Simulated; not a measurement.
Sensitivity of the gradients in CsLiH₄N₂ to the input

This input was run with an electronic-structure code:

```yaml
crystal:
  lattice:
    - [6.5027543644, 0.0, 0.0]
    - [-3.2513771822, 5.6315504741, 0.0]
    - [0.0, 0.0, 8.510759]
  atoms:
    - { symbol: Cs, position: [0.5, 0.0, 0.5] }
    - { symbol: Cs, position: [0.0, 0.5, 0.1666666667] }
    - { symbol: Cs, position: [0.5, 0.5, 0.8333333333] }
    - { symbol: Li, position: [0.0, 0.0, 0.0] }
    - { symbol: Li, position: [0.0, 0.0, 0.6666666667] }
    - { symbol: Li, position: [0.0, 0.0, 0.3333333333] }
    - { symbol: H, position: [0.088171, 0.69412, 0.78801067] }
    - { symbol: H, position: [0.30588, 0.394051, 0.4546773367] }
    - { symbol: H, position: [0.605949, 0.911829, 0.1213440033] }
    - { symbol: H, position: [0.911829, 0.30588, 0.78801067] }
    - { symbol: H, position: [0.69412, 0.605949, 0.4546773367] }
    - { symbol: H, position: [0.394051, 0.088171, 0.1213440033] }
    - { symbol: H, position: [0.394051, 0.30588, 0.21198933] }
    - { symbol: H, position: [0.911829, 0.605949, 0.5453226633] }
    - { symbol: H, position: [0.69412, 0.088171, 0.8786559967] }
    - { symbol: H, position: [0.605949, 0.69412, 0.21198933] }
    - { symbol: H, position: [0.088171, 0.394051, 0.5453226633] }
    - { symbol: H, position: [0.30588, 0.911829, 0.8786559967] }
    - { symbol: "N", position: [0.859398, 0.718796, 0.5] }
    - { symbol: "N", position: [0.281204, 0.140602, 0.1666666667] }
    - { symbol: "N", position: [0.859398, 0.140602, 0.8333333333] }
    - { symbol: "N", position: [0.140602, 0.281204, 0.5] }
    - { symbol: "N", position: [0.718796, 0.859398, 0.1666666667] }
    - { symbol: "N", position: [0.140602, 0.859398, 0.8333333333] }
kpoints:
  mp_grid: { grid: [5, 5, 4] }
scf:
  occupations: { method: fermi_dirac, width: 0.02 }
hamiltonian:
  xc: pbesol
  pseudopotentials: { kind: paw }
output:
  forces: true
  stress: true
  populations: true
  efg:
    quadrupole_moments_barn: { Cs: -0.00343, Li: -0.0401, H: 0.00285783, "N": 0.02044 }
    contact_densities: true
  write_density: true
  write_potential: true
  elf: true
  volumetric_format: npy
basis:
  xc_grid: 1
```

```sh
dft run input.yaml --threads 1 --pin off --max-ram 2560MiB --backend cpu --events-out ev --progress --plain --runs-dir out
```

It converged. Of its output the block on the nuclei alone is shown, without the SCF iterations, energies, forces and stress (one atom of each set):

```
--- PAW observables at the nuclei: V_zz in 10²¹ V/m², potentials from the cell's mean, atoms counted from 1 ---
  atom   1  Cs V_zz =   +10.561662   η = 0.2305   by run symmetry: allowed   C_q = -0.8760 MHz
            electrostatic potential = -9370.820134 V   contact ρ = 1897986.992757 e/Å³
  atom   4  Li V_zz =    +0.158681   η = 0.5143   by run symmetry: allowed   C_q = -0.1539 MHz
            electrostatic potential = -167.570325 V   contact ρ = 93.050436 e/Å³
  atom   7  H  V_zz =    +3.839076   η = 0.1115   by run symmetry: allowed   C_q = +0.2653 MHz
            electrostatic potential = -38.018351 V   contact ρ = 3.137601 e/Å³
  atom  19  N  V_zz =    -6.840420   η = 0.8001   by run symmetry: allowed   C_q = -3.3808 MHz
            electrostatic potential = -511.101887 V   contact ρ = 1403.719515 e/Å³
```

(1) Can these gradients be trusted, and how do they compare with a run on standard settings?

Results:

(1) As results of these settings, within the limits told below. Against the standard input the change is `basis.xc_grid`: not typed → 1; `hamiltonian.xc`: pbe → pbesol. A site carries the number of its first atom; V_zz in 10²¹ V/m².

| site | V_zz standard | η standard | V_zz here | η here |
| --- | --- | --- | --- | --- |
| Cs | 10.66 | 0.24 | 10.56 | 0.23 |
| Li | 0.16 | 0.50 | 0.16 | 0.51 |
| H | 3.80 | 0.12 | 3.84 | 0.11 |
| N | -7.24 | 0.79 | -6.84 | 0.80 |

The largest change of V_zz is on N, from -7.24 to -6.84. In per cent, |V_zz| changes by -1 on Cs, +1 on H, -6 on N (all sites that start above 0.5). At these positions the changed run has forces up to 0.3 eV/Å, so its atoms aren't at their own equilibrium. SCF iterations: 6 and 6.

On the reference run: Without spin–orbit coupling (the program notes it for Cs) the gradients can shift by some per cent, and by up to a factor of two, as the program warns. With these PAW files V_zz is typically within 2 to 3 % of all-electron values, but misses above 10 % occur on Li.

Cost: of two timed runs behind this (inputs of 24 atoms), the shorter needed 46 s of wall time and the longer 50 s, on one thread of Arm Neoverse V1. The hosts were shared, so the times are rough. The program was a development build.
